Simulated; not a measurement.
# Compressing ScGa3: a fit and a missing row

ScGa3, Pm-3m, a = 4.075 Å. The structure is a COD entry; whether it is the stable form wasn't checked. The program: r2SCAN, PAW, 500 eV, Γ-centred 10×10×10 mesh on 4 atoms, Gaussian smearing 0.10 eV; no spin polarisation. Symmetry fixes shape and atoms, so the cell is only scaled; pressure is positive in compression.

```tsv
V (Å³/atom)	P (GPa)
14.892	?
15.399	9.41
15.907	5.84
16.415	2.72
16.922	-0.03
17.430	-2.36
17.938	-4.33
18.615	-6.48
```

Task: Take V0 = 16.922 Å³/atom, count pressures from its P0 = -0.03 GPa, fit the third-order Birch–Murnaghan form to the other rows, and predict the missing pressure.

Result: With the Eulerian strain f = ½[(V0/V)^(2/3) − 1] and y = (P − P0)/[3f(1 + 2f)^(5/2)], the form is the line y = B0 + 1.5 B0 (B0′ − 4) f. Rows (f, y): 0.03245, 82.9; 0.02105, 83.8; 0.01024, 85.1; -0.00976, 83.6; -0.01906, 82.9; -0.03080, 81.8. Means f = 0.0006867, y = 83.350; Σ(Δf)² = 0.003005, ΣΔfΔy = 0.06667; the slope is their ratio. y = 83.33 + 22.18 f GPa, so B0 = 83.3 GPa and B0′ = 4 + 2 × (22.18)/(3 × 83.33) = 4.18. At V = 14.892, f = 0.04446, y = 84.32 and P = 13.89 GPa. The run gave 13.73 GPa, so the fit is 0.16 GPa too high, a small miss on the scale of the series.

Cost: 8 runs of about 5.4 core-minutes in all, on Intel Xeon Processor @ 2.50GHz (Skylake/Cascade Lake) (shared hosts).